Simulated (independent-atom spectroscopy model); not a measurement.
Simulated survey. Each area is atoms × Dirac-Hartree-Slater cross section × dipole angular factor (unpolarised light) × TPP-2M mean free path, with flat transmission and tabulated elemental binding energies, so there are no chemical shifts. The TPP-2M gap parameter is set to 0, which shortens the paths if the solid is an insulator. Listed are full shells bound by more than 14 eV, with kinetic energy above 150 eV and area above 1 % of the strongest (a doublet is listed only if both partners pass the cuts on binding and kinetic energy, and then whole if its stronger partner passes 1 %); Auger lines and the 2s levels of N, O and F are left out, and shallow levels are bands in real solids. Conditions: photon energy 1486.7 eV, 54.7° between source and analyser; density 7.152 g/cm³.

Task: Every element of the compound shows at least one peak. Which elements are present, and in what ratio?

| binding energy (eV) | relative intensity |
| --- | --- |
| 27.1 | 15.9 |
| 28.5 | 8.3 |
| 50.6 | 8.4 |
| 178.8 | 87.6 |
| 181.1 | 60.2 |
| 329.8 | 100.0 |
| 343.5 | 50.9 |
| 401.6 | 44.4 |
| 430.3 | 38.7 |

In this model the signal per atom, relative to the largest, is 1.00 for the peak at 329.8, 0.333 for the peak at 401.6.

Result: Zr₃N₄. Assignments: 27.1 Zr 4p3/2, 28.5 Zr 4p1/2, 50.6 Zr 4s, 178.8 Zr 3d5/2, 181.1 Zr 3d3/2, 329.8 Zr 3p3/2, 343.5 Zr 3p1/2, 401.6 N 1s, 430.3 Zr 3s. Intensity over signal per atom gives Zr 100.0/1.00 ≈ 100, N 44.4/0.333 ≈ 130, in the ratio 3 : 4.
